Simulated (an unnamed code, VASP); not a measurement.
# GaP: VASP beside the unnamed code

Contents of INCAR:

```
PREC = Accurate ; ENCUT = 500
EDIFF = 1E-7 ; ISMEAR = -1
SIGMA = 0.05 ; LREAL = False
LASPH = True ; NELM = 80
ALGO = Fast ; ISIF = 2
LWAVE = False ; LCHARG = False
GGA = PE ; NBANDS = 16
```

The input KPOINTS:

```
regular mesh
0
Gamma
  8 8 4
```

The input POSCAR:

```
GaP
1.0
    3.8417188846      0.0000000000      0.0000000000
   -1.9208594423      3.3270261483      0.0000000000
    0.0000000000      0.0000000000      6.3329327300
Ga P
2 2
Direct
    0.3333333333      0.6666666667      0.0000544900
    0.6666666667      0.3333333333      0.5000544900
    0.3333333333      0.6666666667      0.3739455100
    0.6666666667      0.3333333333      0.8739455100
```

File KPOINTS_OPT:

```
path GMKGALHA,LM,KH
15
line-mode
reciprocal
 0.0000000000  0.0000000000  0.0000000000  G
 0.5000000000  0.0000000000  0.0000000000  M

 0.5000000000  0.0000000000  0.0000000000  M
 0.3333333333  0.3333333333  0.0000000000  K

 0.3333333333  0.3333333333  0.0000000000  K
 0.0000000000  0.0000000000  0.0000000000  G

 0.0000000000  0.0000000000  0.0000000000  G
 0.0000000000  0.0000000000  0.5000000000  A

 0.0000000000  0.0000000000  0.5000000000  A
 0.5000000000  0.0000000000  0.5000000000  L

 0.5000000000  0.0000000000  0.5000000000  L
 0.3333333333  0.3333333333  0.5000000000  H

 0.3333333333  0.3333333333  0.5000000000  H
 0.0000000000  0.0000000000  0.5000000000  A

 0.5000000000  0.0000000000  0.5000000000  L
 0.5000000000  0.0000000000  0.0000000000  M

 0.3333333333  0.3333333333  0.0000000000  K
 0.3333333333  0.3333333333  0.5000000000  H
```

input.yaml

```yaml
crystal:
  lattice:
    - [3.8417188846, 0.0, 0.0]
    - [-1.9208594423, 3.3270261483, 0.0]
    - [0.0, 0.0, 6.33293273]
  atoms:
    - { symbol: Ga, position: [0.3333333333, 0.6666666667, 5.449e-05] }
    - { symbol: Ga, position: [0.6666666667, 0.3333333333, 0.50005449] }
    - { symbol: P, position: [0.3333333333, 0.6666666667, 0.37394551] }
    - { symbol: P, position: [0.6666666667, 0.3333333333, 0.87394551] }
hamiltonian:
  xc: pbe
  pseudopotentials: { kind: paw }
kpoints:
  mp_grid: { grid: [8, 8, 4] }
  band_path:
    path:
      - [[0.0, 0.0, 0.0], [0.5, 0.0, 0.0], [0.3333333333, 0.3333333333, 0.0], [0.0, 0.0, 0.0], [0.0, 0.0, 0.5], [0.5, 0.0, 0.5], [0.3333333333, 0.3333333333, 0.5], [0.0, 0.0, 0.5]]
      - [[0.5, 0.0, 0.5], [0.5, 0.0, 0.0]]
      - [[0.3333333333, 0.3333333333, 0.0], [0.3333333333, 0.3333333333, 0.5]]
    npoints: 14
scf:
  occupations: { method: fermi_dirac, width: 0.05 }
  n_extra_bands: 10
output:
  forces: true
  stress: true
  eigenvalues: true
  fatbands: false
```

Measurements of this composition are mostly on another form, of space group No. 216.

Alike in both runs: task band structure; functional PBE; k mesh 8 × 8 × 4; occupations fermi-dirac, width 0.05 eV; no spin polarisation.

|  | VASP | unnamed code |
| --- | --- | --- |
| version | VASP 6.6.1 | unnamed code |
| potentials or method | VASP PAW PBE potentials, release 54 (Ga, P) | unnamed-code PAW |
| plane-wave cutoff (eV) | 500 | 420 |
| valence electrons in the cell | 16 | 36 |

The unnamed code gave:

| Property | Result |
| --- | --- |
| gap on the k mesh at the Fermi level (eV) | 1.37 |
| least direct gap on the mesh (eV) | 1.37 |
| gap along the band path (eV) | 1.37 |
| pressure (GPa) | 2.5 |
| largest component of the traceless stress (GPa) | 0.03 |
| rms of the force components (eV/Å) | 0.002 |

Task: Estimate VASP's values.

Result: gap on the k mesh at the Fermi level (eV): 1.42; least direct gap on the mesh (eV): 1.42; gap along the band path (eV): 1.42; pressure (GPa): 4.0; largest component of the traceless stress (GPa): 0.06; rms of the force components (eV/Å): 0.005.

Atom by atom the forces differ by 0.003 eV/Å (rms over components). The functional is the same, so the differences come from potentials, cutoffs and numerics. The two sets of potentials don't hold the same shells in valence.

How long it took:

|  | VASP | unnamed code |
| --- | --- | --- |
| wall time | not given | 24 s |
| run on | 1 core | 2 threads |
| processor | Intel Xeon Platinum 8488C (Sapphire Rapids) | AMD EPYC (Zen 3) |
| launch command | `mpirun -np 1 vasp_std > vasp.out` | `dft run input.yaml --threads 2 --pin off --max-ram 5632MiB --backend cpu --events-out ev --progress --plain --runs-dir out` |

Each time is that of a single run on a shared host, so it is rough. A time includes anything else that the run computed. The unnamed code was a development build.
